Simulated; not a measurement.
The system is NaYbSe2.

```xyz
4
Lattice="2.0284 1.1711 6.9240 -2.0284 1.1711 6.9240 0.0000 -2.3422 6.9240" Properties=species:S:1:pos:R:3 pbc="T T T"
Yb    0.0000    0.0000   10.3860
Se    0.0000    0.0000   15.7373
Se    0.0000    0.0000    5.0347
Na    0.0000    0.0000    0.0000
```

| Item | Value |
| --- | --- |
| Program | unnamed code |
| Task | relaxation of cell and atoms |
| Functional | LDA |
| Potentials or basis | built-in PAW |
| Cutoff | 420 eV (not typed: the program's choice for these potentials) |
| k mesh | 8 × 8 × 8 |
| Occupations | fermi-dirac, width 0.05 eV |
| Spin | collinear spin, ferromagnetic start |
| Starting moments | [1.0, 0.0, 0.0, 0.0] μB |

At the start: volume 24.67 Å³/atom.

**Question.** How do energy, volume and symmetry change on relaxing?

**Answer.** It ends after 6 steps and the volume is 23.29 Å³/atom (-5.6 %); space group R-3m (No. 166, to 0.05 Å); moment 0.47 μB per cell.

Step by step:
```
step  energy change (eV)  largest force (eV/Å)  volume (Å³)
   1              0.0000                0.0599        98.69
   2             -0.0263                0.3115        92.87
   3             -0.0380                0.1106        92.56
   4             -0.0407                0.0006        93.31
   5             -0.0408                0.0019        93.18
   6             -0.0401                0.0018        93.18
```

Final structure:
```
Yb Se Na
1.0
     1.99772    1.15339    6.73976
    -1.99772    1.15339    6.73976
     0.00000   -2.30677    6.73976
Yb Se Na
1 2 1
Direct
  0.50000 0.50000 0.50000
  0.75611 0.75611 0.75611
  0.24389 0.24389 0.24389
  0.00000 0.00000 0.00000
```

Caveat: the plane-wave basis is chosen anew once the cell has moved, so the energies of steps on either side of that aren't comparable; without U or exact exchange the f levels are misplaced, which can close gaps and shift moments and volumes; the PAW data sets come from PBE, with cores solved anew for the run's functional, which leaves a small shift of forces and pressure.

Run time: the LDA cell relaxation behind this (4 atoms in its input) needed 46 s on 2 threads of AMD EPYC 9R45 (Zen 5), with a peak memory of 0.73 GiB. Command: `dft run input.yaml --threads 2 --pin off --max-ram 5632MiB --backend cpu --events-out ev --progress --plain --runs-dir out`. The host was shared with other jobs. The program was a development build.
